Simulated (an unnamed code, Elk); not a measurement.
Core levels of BaTiO$_{3}$

```
Ba Ti O
1.0
     3.98410    0.00000    0.00000
     0.00000    2.83705    2.84580
     0.00000   -2.83705    2.84580
Ba Ti O
1 1 3
Direct
  0.00000 0.00000 0.00000
  0.50000 0.50790 0.50790
  0.00000 0.49210 0.49210
  0.50000 0.50251 0.99371
  0.50000 0.99371 0.50251
```

Atoms are numbered in the order listed.

The conventional cell has a = 3.984 Å, b = 5.674 Å, c = 5.692 Å, α = 90.00°, β = 90.00°, γ = 90.00°. Ba (atom 1) has 12 O at 2.80 to 2.89 Å as nearest neighbours. Around Ti (atom 2) lie 6 O at 1.95 to 2.07 Å. O (atom 3) is surrounded by 2 Ti at 1.99 Å. O (atom 4) is surrounded by 2 Ti at 1.95 to 2.07 Å.

The cell is COD entry 9016084, as deposited and not checked against the literature; nothing was relaxed.

Level of theory: DFT, PBE, all-electron APW+lo, Dirac cores, scalar-relativistic bands (Elk 11.2.3 with local patches).

Sampling and basis: a Γ-centred 6×6×6 k mesh, Fermi–Dirac smearing of 0.0544 eV, R·Kmax = 8 on the mean sphere radius, lmax = 10, no spin polarisation; local orbitals for empty d or f shells were added to the species files; the unnamed code's LAPW agrees with Elk's plain run of this crystal within 0.15 eV in the gap (where the two part, Elk's levels and gaps are left out).

Levels are Kohn–Sham eigenvalues in eV below the valence-band top. Cores are solved by the Dirac equation on point nuclei, without Breit or QED terms; the bands are scalar-relativistic. These are initial-state values: measured binding energies are usually larger (except deep s levels of the heaviest atoms), while splittings and shifts carry over better.

Ba1 (sphere radius 2.25 bohr, 52.32 e inside): 1s 37221.0, 2s 5873.1, 2p1/2 5531.5, 2p3/2 5149.8, 3s 1232.34, 3p1/2 1089.04, 3p3/2 1015.24, 3d3/2 763.97, 3d5/2 748.24, 4s 234.19, 4p1/2 182.10, 4p3/2 166.73
Ti2 (sphere radius 1.92 bohr, 19.19 e inside): 1s 4862.0, 2s 531.36, 2p1/2 442.47, 2p3/2 436.70
O3 (sphere radius 1.44 bohr, 6.65 e inside): 1s 503.95
O4 (sphere radius 1.44 bohr, 6.64 e inside): 1s 503.95

Q: What are the spin–orbit splittings of the core shells of Ba1?

A: 2p 381.7 eV, 3p 73.8 eV, 3d 15.7 eV, 4p 15.4 eV.

Shifts from these values (positive: deeper below the valence-band top) under changes of the run:

```tsv
change	Ba1 1s (eV)	Ba1 4p3/2 (eV)	Ti2 1s (eV)	Ti2 2p3/2 (eV)	O3 1s (eV)
volume scaled by 0.96	-0.22	-0.21	-0.29	-0.27	-0.07
volume scaled by 0.99	-0.05	-0.05	-0.07	-0.06	-0.02
volume scaled by 1.02	+0.11	+0.10	+0.13	+0.12	?
volume scaled by 1.06	+0.31	+0.29	?	+0.34	+0.09
```

Q: Fill in "Ti2 1s (eV)" for the row "volume scaled by 1.06".

A: +0.38.

Q: What belongs in the row "volume scaled by 1.02", column "O3 1s (eV)"?

A: +0.03.

Wall-clock times with 5 atoms in the input: unnamed code, 92 s on 2 threads of Intel Xeon 6975P-C (Granite Rapids). The times give a sense of scale. The hosts were shared, so the times are rough. The unnamed code was a development build.
